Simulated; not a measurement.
**TiGeSb: properties at the relaxed cell**

An exercise on one series of results from a longer session: the logs are not shown, and one member is left open.

Method: DFT PBEsol, scalar-relativistic, plane waves, PAW.

1 further run of the same task is left out (set aside as unsound or not needed).

## Starting point

The structure is tetragonal, space group P4/nmm (No. 129). The conventional cell has a = 3.674 Å, b = 3.674 Å, c = 8.146 Å, α = 90.00°, β = 90.00°, γ = 90.00°. Ti (site symmetry 4mm) has 4 Ge at 2.73 Å and 5 Sb at 2.83 to 3.00 Å as nearest neighbours. Ge (site symmetry -4m2) has 4 Ge at 2.60 Å and 4 Ti at 2.73 Å as nearest neighbours. Sb (site symmetry 4mm) has 5 Ti at 2.83 to 3.00 Å and 4 Sb at 3.21 Å as nearest neighbours.

Coordinates:

```cif
data_structure
_symmetry_space_group_name_H-M 'P4/nmm:1'
_symmetry_Int_Tables_number 129
_cell_length_a 3.6743
_cell_length_b 3.6743
_cell_length_c 8.1457
_cell_angle_alpha 90.000
_cell_angle_beta 90.000
_cell_angle_gamma 90.000
_cell_volume 109.97
loop_
_atom_site_label
_atom_site_type_symbol
_atom_site_symmetry_multiplicity
_atom_site_Wyckoff_symbol
_atom_site_fract_x
_atom_site_fract_y
_atom_site_fract_z
_atom_site_occupancy
Ti1 Ti 2 c 0.50000 0.00000 0.24761 1
Ge1 Ge 2 a 0.00000 0.00000 0.00000 1
Sb1 Sb 2 c 0.50000 0.00000 0.61620 1
```

It is the result of an earlier relaxation at this level (volume 18.33 Å³/atom; gap on the mesh: none (metal)).

Set-up of the first run:

input.yaml

```yaml
crystal:
  lattice:
    - [3.6743383621, 0.0, 0.0]
    - [0.0, 3.6743383621, 0.0]
    - [0.0, 0.0, 8.1457479624]
  atoms:
    - { symbol: Ti, position: [0.5, 0.0, 0.2476095394] }
    - { symbol: Ti, position: [0.0, 0.5, 0.7523904606] }
    - { symbol: Ge, position: [0.0, 0.0, 0.0] }
    - { symbol: Ge, position: [0.5, 0.5, 0.0] }
    - { symbol: Sb, position: [0.5, 0.0, 0.6161977772] }
    - { symbol: Sb, position: [0.0, 0.5, 0.3838022228] }
basis:
  ecutwfc: 420
kpoints:
  mp_grid: { grid: [10, 10, 6] }
  band_path:
    path:
      - [[0.0, 0.0, 0.0], [0.0, 0.5, 0.0], [0.5, 0.5, 0.0], [0.0, 0.0, 0.0], [0.0, 0.0, 0.5], [0.0, 0.5, 0.5], [0.5, 0.5, 0.5], [0.0, 0.0, 0.5]]
      - [[0.0, 0.5, 0.0], [0.0, 0.5, 0.5]]
      - [[0.5, 0.5, 0.0], [0.5, 0.5, 0.5]]
    npoints: 14
hamiltonian:
  xc: pbesol
scf:
  occupations: { method: gaussian, width: 0.1 }
  n_extra_bands: 15
output:
  forces: true
  stress: true
  eigenvalues: true
  populations: true
  dos: { projected: true, de: 0.02, nscf_kmesh: { grid: [15, 15, 9] } }
  bader: true
  write_density: true
  write_potential: true
  elf: true
  volumetric_format: npy
```

Started as:

```bash
> dft run input.yaml --threads 1 --pin off --max-ram 2560MiB --backend cpu --events-out ev --progress --plain --runs-dir out
```

Among the steps run: Static run: bands, density of states and charges; Point at V/V0 = 0.97; Point at V/V0 = 1.03; Point at V/V0 = 0.94; Volume × 1.06.

One table of the session follows, with a row left open; its other results are not shown here.

It belongs to the step «Fit of the equation of state». 

| volume (Å³/atom) | energy above the lowest point (meV/atom) | pressure (GPa) |
| --- | --- | --- |
| 17.229 | 25.5 | 7.89 |
| 17.779 | 6.0 | 3.62 |
| 18.329 | 0.0 | 0.00 |
| 18.879 | ? | ? |
| 19.429 | 20.6 | -5.65 |

Q: Estimate the row for volume (Å³/atom) = 18.879 from the others.

Worked estimate for «energy above the lowest point (meV/atom)». A straight line through the neighbours (18.329, 0.0) and (19.429, 20.6) gives 0.0 + (20.6 − 0.0) × (18.879 − 18.329) / (19.429 − 18.329) = 10.3; a parabola fitted to 3 rows on both sides gives 4.9.

The run gave: energy above the lowest point (meV/atom): 5.5; pressure (GPa): -3.06. In «energy above the lowest point (meV/atom)» the line misses by +4.8 and the parabola by -0.6.

Wall times with 6 atoms in the input, where recorded: PBEsol fixed-volume relaxation (4 runs), 1.9 to 2.1 min each; PBEsol single point, 2.3 min; PBEsol cell relaxation, 3.3 min. They ran on one thread of Arm Neoverse V2. This isn't a like-for-like benchmark. The hosts were shared, and the program was a development build.
